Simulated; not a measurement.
# AlP with indium replacing Al: gradients before and after relaxing the atoms

Start: a supercell of AlP (zinc blende type, F-43m) built from an entry of the Crystallography Open Database (COD) (the entry's cell lengths or inner coordinates differ somewhat from later room-temperature determinations), with all atoms left at the host's positions.

Space group F-43m (No. 216); a = 16.3530 Å.

```
site  Wyckoff  site symmetry       x       y       z
  In       4a           -43m  0.0000  0.0000  0.0000
 Al2      48h            ..m  0.1667  0.0000  0.1667
 Al5      16e            .3m  0.3333  0.8333  0.1667
 Al9      16e            .3m  0.6667  0.6667  0.3333
Al15      24f           2.mm  0.5000  0.6667  0.5000
 P28      16e            .3m  0.0833  0.9167  0.0833
 P29      24g           2.mm  0.2500  0.9167  0.2500
 P33      48h            ..m  0.5833  0.7500  0.4167
 P41      16e            .3m  0.4167  0.5833  0.4167
 P54       4c           -43m  0.7500  0.2500  0.7500
```

One atom of each set is listed; the run and its k-mesh use a cell of 54 atoms with edges of 11.56, 11.56, 11.56 Å.

All values are calculated (DFT, PBE, plane waves and PAW, scalar-relativistic, 420 eV cutoff, Γ-centred 2×2×2 k-points, Fermi–Dirac smearing 0.01 eV), not measured.

The largest force at the start is 2.0 eV/Å. Relaxing the ions at fixed cell moves them by 0.136 Å at most (atom 28, P) and 0.039 Å rms.

```tsv
site	moved (Å)	first shell before	first shell after	V_zz before (10²¹ V/m²)	η before
In	0.000	4 P at 2.36 Å	4 P at 2.50 Å	0.00	–
Al2	0.026	4 P at 2.36 Å	4 P at 2.34–2.36 Å	0.026	0.84
P28	0.136	1 In at 2.36 Å, 3 Al at 2.36 Å	3 Al at 2.34 Å, 1 In at 2.50 Å	0.57	0.00
P29	0.006	4 Al at 2.36 Å	4 Al at 2.35–2.36 Å	-0.078	0.13
P33	0.001	4 Al at 2.36 Å	4 Al at 2.36 Å	0.067	0.56
P41	0.001	4 Al at 2.36 Å	4 Al at 2.36 Å	-0.024	0.00
```

Problem. How do the gradients change?

Solution. 

```json
{"site": "In", "V_zz after": "0.00", "η after": "–", "change of V_zz": "0.00"}
{"site": "Al2", "V_zz after": "-0.24", "η after": "0.68", "change of V_zz": "–"}
{"site": "P28", "V_zz after": "1.71", "η after": "0.00", "change of V_zz": "+1.14"}
{"site": "P29", "V_zz after": "-0.67", "η after": "0.04", "change of V_zz": "-0.59"}
{"site": "P33", "V_zz after": "-0.013", "η after": "0.93", "change of V_zz": "–"}
{"site": "P41", "V_zz after": "-0.015", "η after": "0.00", "change of V_zz": "+0.01"}
```

The largest change of V_zz along a kept axis is on P28, from 0.57 to 1.71. On P33, Al2 the largest principal value lies along another axis in the second run, so the two V_zz can't be compared directly. Other sites with |V_zz| of 0.02 or less aren't listed.

The defect repeats with the cell of 54 atoms, so it feels its images: sites between two images don't show the values beside a lone defect, and zeros or small values of η there can come from the images' arrangement. Without spin–orbit coupling (the program notes it for In) the gradients can shift by some per cent, and by up to a factor of two, as the program warns.
Before: The neighbours have not yet relaxed around the defect (largest force 2.0 eV/Å), so a real crystal will differ.
After: The relaxation keeps the site symmetry -43m of the start, so the impurity can't leave its site; a start off the site could end lower.

Cost: of two timed runs behind this (inputs of 54 atoms), the shorter needed 54 s of wall time and the longer 1.8 min, on one thread of Arm Neoverse V2. Launch command: `dft run input.yaml --threads 1 --pin off --max-ram 3072MiB --backend cpu --events-out ev --progress --plain --runs-dir out`. The machines were shared, so the times are rough. The program was a development build.
